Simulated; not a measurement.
Starting structure of a cell relaxation (symmetry kept):

```cif
data_structure
_symmetry_space_group_name_H-M 'P 1'
_symmetry_Int_Tables_number 1
_cell_length_a 6.6698
_cell_length_b 6.6698
_cell_length_c 5.8987
_cell_angle_alpha 116.723
_cell_angle_beta 116.723
_cell_angle_gamma 29.209
_cell_volume 113.39
loop_
_atom_site_label
_atom_site_type_symbol
_atom_site_fract_x
_atom_site_fract_y
_atom_site_fract_z
_atom_site_occupancy
Ti1 Ti 0.25541 0.25541 0.26584 1
Ti2 Ti 0.74459 0.74459 0.73416 1
Fe1 Fe 0.00000 0.00000 0.00000 1
S1 S 0.37655 0.37655 0.04306 1
S2 S 0.62345 0.62345 0.95694 1
S3 S 0.88176 0.88176 0.55704 1
S4 S 0.11824 0.11824 0.44296 1
```

All numbers below come from DFT PBE, scalar-relativistic, plane waves, PAW.

Plane waves to 420 eV, a k mesh through Γ of 12×12×8 on the computed 7-atom cell and Gaussian smearing (0.10 eV); collinear spin from starting moments -0.13 -0.13 2.47 0 0 0 0 μB.

Problem. What does it relax to?

Solution. The volume goes up by 0.01 Å³/atom to 16.21 Å³/atom, and the energy changes by under 0.1 meV/atom. The cell ends with a moment of 2.17 μB (only this magnetic start was tried). Final structure:
```cif
data_structure
_symmetry_space_group_name_H-M 'C2/m'
_symmetry_Int_Tables_number 12
_cell_length_a 12.8342
_cell_length_b 3.3602
_cell_length_c 5.9027
_cell_angle_alpha 90.000
_cell_angle_beta 116.912
_cell_angle_gamma 90.000
_cell_volume 226.99
loop_
_atom_site_label
_atom_site_type_symbol
_atom_site_symmetry_multiplicity
_atom_site_Wyckoff_symbol
_atom_site_fract_x
_atom_site_fract_y
_atom_site_fract_z
_atom_site_occupancy
Ti1 Ti 4 i 0.74445 0.00000 0.75464 1
Fe1 Fe 2 a 0.00000 0.00000 0.00000 1
S1 S 4 i 0.62353 0.00000 0.29016 1
S2 S 4 i 0.61837 0.50000 0.79378 1
```

Course of the relaxation (steps run on the plane waves of an earlier cell, and the basis is chosen afresh near the end, so energy and pressure can step there; trial steps that raised the energy were taken back; energies are free energies):

```csv
step,largest force component (eV/Å),P (GPa),V (Å³/atom)
1,0.015,0.05,16.20
2,0.014,0.02,16.21
3,0.006,0.02,16.21
4,0.001,0.00,16.21
5,0.001,0.00,16.21
```

The cell holds one magnetic atom, so it can only be ferromagnetic; an antiferromagnetic order may lie lower.

Cost: a run of the PBE cell relaxation behind this (7 atoms in its input) needed 11 min of wall time on 2 threads of Arm Neoverse V1, with a peak memory of 2 GiB. Command: `dft run input.yaml --threads 2 --pin off --max-ram 5120MiB --backend cpu --events-out ev --progress --plain --runs-dir out`. The host was shared, and the program was a development build.
